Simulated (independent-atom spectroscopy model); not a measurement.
# X-ray fluorescence of Na₄HgP₂

Material: Na₄HgP₂, density 3.196 g/cm³ (from a cell in the Crystallography Open Database). Simulated primary fluorescence of a thick homogeneous sample (Sherman equation, xraylib cascade cross sections); no secondary enhancement or detector response. Only a fixed set of main lines is modelled (Kα, Kβ; from Sc Lℓ, Lη, Lα, Lβ1-4,6,15, Lγ1-3; from Gd Mα and Mβ, which are rough), and Siegbahn partners within 80 eV are merged at their weighted mean. Lines under 1 keV or 0.3 % are left out.

Conditions: 59.54 keV photons, incidence 60°, take-off 40° from the surface.

| energy (keV) | assignment | relative intensity | depth (μm) |
| --- | --- | --- | --- |
| 2.195 | Hg Mα1,2 | 1.1 | 1.6 |
| 2.281 | Hg Mβ | 0.69 | 1.7 |
| 8.722 | Hg Lℓ | 4.0 | 17 |
| 9.899 | Hg Lα2 | 11.1 | 24 |
| 9.989 | Hg Lα1 | 100.0 | 24 |
| 10.647 | Hg Lη | 1.9 | 29 |
| 11.481 | Hg Lβ6 | 2.0 | 35 |
| 11.561 | Hg Lβ4 | 17.9 | 35 |
| 11.824 | Hg Lβ1 | 90.8 | 37 |
| 11.923 | Hg Lβ2,15 | 32.6 | 38 |
| 11.992 | Hg Lβ3 | 22.1 | 38 |
| 13.830 | Hg Lγ1 | 12.3 | 25 |
| 14.158 | Hg Lγ2 | 3.5 | 27 |
| 14.262 | Hg Lγ3 | 3.2 | 20 |

The depth is the 1/e sampling depth of each line in this geometry.

No peak is listed for Na, P: its lines are not excited, lie outside the range or fall under the cut.
